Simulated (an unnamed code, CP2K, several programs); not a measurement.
Energy against volume for a 12-atom cell of YPO4 started from a crystallographic database, at fixed shape and fractional coordinates, computed by several methods (PBE and r2SCAN, where shown, with plane waves in the unnamed code); the cell shown is that of r2SCAN. With free coordinates or axes held, a curve is too stiff, and on another method's shape its minimum isn't the method's own volume. The symmetry is I4_1/amd (No. 141, tetragonal); a = 6.903 Å, c = 6.026 Å in the conventional setting, 11.97 Å³ an atom. Around Y lie 8 O at 2.31–2.38 Å; around P lie 4 O at 1.54 Å; around O lie 1 P at 1.54 Å and 2 Y at 2.31–2.38 Å. No spin polarisation and no zero-point or thermal motion. Energies count from each curve's lowest point; fits are third-order Birch-Murnaghan.

```
Y P O
1.0
    -3.45166    3.45166    3.01289
     3.45166   -3.45166    3.01289
     3.45166    3.45166   -3.01289
Y P O
2 2 8
Direct
  0.75000 0.25000 0.50000
  0.00000 0.00000 0.00000
  0.50000 0.50000 0.00000
  0.25000 0.75000 0.50000
  0.16603 0.34067 0.82537
  0.09067 0.76530 0.67463
  0.51530 0.34067 0.17463
  0.09067 0.41603 0.32537
  0.58397 0.90933 0.67463
  0.65933 0.83397 0.17463
  0.23470 0.90933 0.32537
  0.65933 0.48470 0.82537
```

Q: PBE, on the shape of its own relaxed cell, gives

| V (Å³/atom) | E (meV/atom) |
| --- | --- |
| 11.538 | 28.64 |
| 11.906 | 6.78 |
| 12.275 | 0.00 |
| 12.643 | 6.02 |
| 13.011 | 23.02 |

What equilibrium volume and bulk modulus follow?

A: V₀ = 12.28 Å³ an atom and B₀ = 186 GPa.

Q: r2SCAN, on the shape of its own relaxed cell, gives
```tsv
V (Å³/atom)	E (meV/atom)
11.247	30.94
11.606	7.33
11.965	0.00
12.324	6.55
12.683	24.95
```
What equilibrium volume and bulk modulus follow?

A: V₀ = 11.97 Å³ an atom and B₀ = 206 GPa.

Q: PBE/DZVP (CP2K), on the shape of the cell shown, gives
```
V (Å³/atom)  E (meV/atom)
     10.529        187.52
     11.247         55.63
     11.965          0.00
     12.683          1.05
     13.401         44.05
```
What equilibrium volume and bulk modulus follow?

A: V₀ = 12.30 Å³ an atom and B₀ = 187 GPa.

light PBE (260 eV, its own mesh), on the shape of the cell shown:
```tsv
V (Å³/atom)	E (meV/atom)
11.008	96.81
11.487	71.50
11.965	37.37
12.444	14.96
12.922	0.00
13.401	79.41
```
The points scatter about a smooth fit, as a low cutoff and a light mesh can make them, so no fit is quoted.

PBE/SZV (CP2K), on the shape of the cell shown:
```csv
V (Å³/atom),E (meV/atom)
10.529,716.56
11.247,418.41
11.965,213.41
12.683,79.56
13.401,0.00
```
The lowest point is an end point, so the minimum isn't bracketed.

Wall-clock times with 12 atoms in the input, where recorded: PBE single point in the unnamed code (11 runs), 0.72 to 6.9 s each; r2SCAN single point in the unnamed code (5 runs), 11 to 16 s each. They ran on 2 threads of Intel Xeon Platinum 8488C (Sapphire Rapids). The times give a sense of scale. The hosts were shared, so the times are rough. The unnamed code was a development build.
